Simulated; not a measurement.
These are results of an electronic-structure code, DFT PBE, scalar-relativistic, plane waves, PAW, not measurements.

Cutoff 420 eV; k points 6×6×6 on the computed 5-atom cell (Γ-centred); Gaussian smearing, width 0.02 eV; no spin polarisation.

```
CELL_PARAMETERS angstrom
5.54831 0.00000 0.15859
0.00000 5.33592 0.00000
0.11449 0.00000 4.98412
ATOMIC_POSITIONS crystal
K 0.04104 0.00000 0.51048
K 0.00433 0.50000 0.97645
K 0.51457 0.00000 0.02143
Cl 0.50769 0.50000 0.48587
O 0.00467 0.00000 0.00577
```

Problem. Is this geometry at equilibrium? Which atom feels the largest force?

Solution. It isn't. Atom 1 (K) feels (0.02, 0.00, -0.26) eV/Å, 0.256 eV/Å in size.

Problem. Give all forces and the stress.

Solution.
```csv
atom,Fx,Fy,Fz
K1,0.018,0.000,-0.256
K2,-0.018,0.000,0.115
K3,0.070,0.000,0.000
Cl4,-0.058,0.000,0.044
O5,-0.012,0.000,0.097
```
Stress (GPa, compression positive):
```
-1.84  0.00 -0.51
 0.00 -0.98  0.00
-0.51  0.00  1.62
```

Run time: the PBE single point behind this (5 atoms in its input) took 27 s of wall time on one thread (processor not recorded). The program was a development build.
